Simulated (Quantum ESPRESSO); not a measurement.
Si:

```
CELL_PARAMETERS angstrom
0.00000 2.72185 2.72185
2.72185 0.00000 2.72185
2.72185 2.72185 0.00000
ATOMIC_POSITIONS crystal
Si 0.50000 0.50000 0.50000
Si 0.75000 0.75000 0.75000
```

Base run:

```yaml
Program: Quantum ESPRESSO 7.5
Functional: LDA
Potentials_or_basis: PseudoDojo 0.4.1 SR LDA standard
Cutoff: 435 eV
Density_cutoff: 1742 eV
k_mesh: 8 × 8 × 8
Occupations: fermi-dirac, width 0.05 eV
Spin: no spin polarisation
```

Its results: band gap on the k mesh 0.54 eV, indirect (least direct gap 2.53 eV); pressure -2.5 GPa.

Problem. The run is repeated on the same cell with these changes: functional from LDA to PBEsol; potentials or basis from PseudoDojo 0.4.1 SR LDA standard to GBRV 1.5 PBEsol; cutoff from 435 eV to 612 eV; density cutoff from 1742 eV to 4898 eV. What comes out?

Solution. Band gap on the k mesh 0.52 eV, indirect (least direct gap 2.52 eV); pressure -0.6 GPa.

A k mesh can miss the band edges.

Cost: of two timed runs behind this (inputs of 2 atoms), the shorter needed 17 s of wall time and the longer 24 s, on one thread of AMD EPYC 9R45 (Zen 5) or Intel Xeon at 2.7 GHz. For example: PBEsol band structure, 17 s. The hosts were shared, so the times are rough.
